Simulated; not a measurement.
# Calculated 65Cu nuclear quadrupole resonance for Cu4SnP10

Cell: a computed structure from the Materials Project (it need not be an observed phase), atoms as given.

Space group R3m:H (No. 160); a = 7.2565, c = 17.7296 Å, γ = 120.00°.

| site | Wyckoff | site symmetry | x | y | z |
| --- | --- | --- | --- | --- | --- |
| Cu1 | 3a | 3m | 0.0000 | 0.0000 | 0.0007 |
| Cu2 | 9b | .m | 0.3351 | 0.1676 | 0.5397 |
| Sn | 3a | 3m | 0.0000 | 0.0000 | 0.4274 |
| P6 | 9b | .m | 0.1630 | 0.3261 | 0.8323 |
| P8 | 3a | 3m | 0.0000 | 0.0000 | 0.8734 |
| P9 | 9b | .m | 0.1643 | 0.3287 | 0.7097 |
| P10 | 9b | .m | 0.3229 | 0.1614 | 0.6660 |

One atom of each set is listed; the run and its k-mesh use a cell of 15 atoms with edges of 7.24, 7.24, 7.24 Å.

All values are calculated (DFT, PBE, plane waves and PAW, scalar-relativistic, 420 eV cutoff, Γ-centred 6×6×6 k-points, Fermi–Dirac smearing 0.05 eV), not measured.

65Cu: I = 3/2, Q = -204.0 mb (year-2017 value). Static lattice, zero field.

Q: At which frequencies do the 65Cu NQR lines lie?

A: For I = 3/2 there is one line, ν = (|C_Q|/2)(1 + η²/3)^½.

| site | atoms | V_zz (10²¹ V/m²) | C_Q (MHz) | η | line frequencies (MHz) |
| --- | --- | --- | --- | --- | --- |
| Cu1 | 1 | -0.66 | 3.27 | 0.00 | 1.63 |
| Cu2 | 3 | 6.31 | -31.1 | 0.27 | 15.7 |

Q: And for ⁶³Cu (I = 3/2, Q = -220.0 mb) on Cu2?

A: C_Q scales with Q to -33.6 MHz, with lines at 17.0 MHz.

An axis of threefold or higher order runs through Cu1, so V_zz lies along it and η is zero. At Cu2 V_zz stands upright on the plane through its three neighbours (within 3°).

Semilocal functionals underestimate gradients at Cu(I) with two or three neighbours, in Cu₂O by a fifth to nearly a half. With a gap of 0.3 eV under a smearing of 0.05 eV the band edges are partly filled, so small gradients can hang on the smearing and the k-mesh.

The run took 2.3 min of wall time (2.3 min of CPU time) and 0.8 GiB at its peak, on 1 thread of Arm Neoverse V1 (aarch64; 8 cores open to the job, memory cap 2.5 GiB, no GPU), a shared host with a load of 0.7 a core.
